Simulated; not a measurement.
Energy landscape near a YCu structure

Computed with DFT PBE, scalar-relativistic, plane waves, PAW.

Plane waves to 420 eV, a k mesh through Γ of 12×12×12 on the computed 2-atom cell and Gaussian smearing (0.10 eV); no spin polarisation.

Reference cell:

```
Y Cu
1.0
     3.45812    0.00000    0.00000
     0.00000    3.45812    0.00000
     0.00000    0.00000    3.45812
Y Cu
1 1
Direct
  0.00000 0.00000 0.00000
  0.50000 0.50000 0.50000
```

Each variant moves atoms of this cell by the vectors given, if any (Å), and then applies a symmetric strain (tensor components, Cartesian axes). The reference cell isn't relaxed at this level. Energies are per atom at zero smearing, counted from the lowest variant. Pressure is positive in compression.

1. strain (xx yy zz yz xz xy, %) -3.28 -1.54 -2.81 -0.27 0.30 0.09; moves: Y1 (-0.013, -0.016, -0.022); Cu2 (0.013, 0.016, 0.022)
2. strain (xx yy zz yz xz xy, %) 4.13 4.13 4.13 0.00 0.00 0.00
3. strain (xx yy zz yz xz xy, %) -0.63 -0.63 -0.63 0.00 0.00 0.00
4. strain (xx yy zz yz xz xy, %) -2.49 -2.49 -2.49 0.00 0.00 0.00
5. strain (xx yy zz yz xz xy, %) -3.70 -3.70 -3.70 0.00 0.00 0.00

```
result  ΔE (meV/atom) P (GPa) largest force (eV/Å)
     A            0.0     2.97                  0.00
     B           44.1     8.43                  0.23
     C           82.5    12.26                  0.00
     D           38.0     8.17                  0.00
     E           37.4    -5.81                  0.00
```

(1) Which variant gave which result?

Results:

(1) A is 3, B is 1, C is 5, D is 4, E is 2. The pressure falls as the cell grows: from the smallest volume to the largest the variants are 5, 1, 4, 3, 2.

Run times: 5 timed runs behind this (PBE single point; inputs of 2 atoms) took 7.8 to 88 s of wall time each (median 8.1 s), on one thread (processor not recorded). Launch command: `dft run input.yaml --threads 1 --pin off --max-ram 1331MiB --backend cpu --events-out ev --progress --plain --runs-dir out`. The program was a development build.
